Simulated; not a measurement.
Runs of the program on MgZnO2. It takes space group R-3m (No. 166, trigonal). Conventional cell: a = 3.044 Å, b = 3.044 Å, c = 14.839 Å, α = 90.00°, β = 90.00°, γ = 120.00°. Around Zn (site symmetry -3m) lie 6 O at 2.17 Å. Mg (site symmetry -3m) has 6 O at 2.12 Å as nearest neighbours. Around O (site symmetry 3m) lie 3 Mg at 2.12 Å and 3 Zn at 2.17 Å. The cell comes from a database or a generator and needn't be the stable form of this composition.

| level | gap on the mesh (eV) | pressure (GPa) | largest force (eV/Å) |
| --- | --- | --- | --- |
| r2SCAN | 3.10 | -7.2 | 0.21 |
| LDA | 2.35 | (a) | 0.29 |
| PBE | 2.40 | -0.6 | (d) |
| PBEsol | 2.32 | (c) | (b) |

Alike in all rows: task band structure; potentials or basis all-electron LAPW, scalar-relativistic; no spin polarisation; cell as given; k mesh 10 × 10 × 10; cutoff (eV) 320; smearing fermi-dirac 0.05 eV; basis error allowed 0.002 eV/atom.

**Question.** Estimate the missing entries.

**Answer.** (a) -12.6; (b) 0.24; (c) -6.5; (d) 0.09.

A k mesh can miss the band edges.

Wall times with 4 atoms in the input: LDA band structure, 38 s; PBE band structure, 41 s; PBEsol band structure, 42 s; r2SCAN band structure, 45 s. They ran on 2 threads of AMD EPYC 7R43 (Zen 3). Each time covers all that its run computed. The hosts were shared, and the program was a development build.
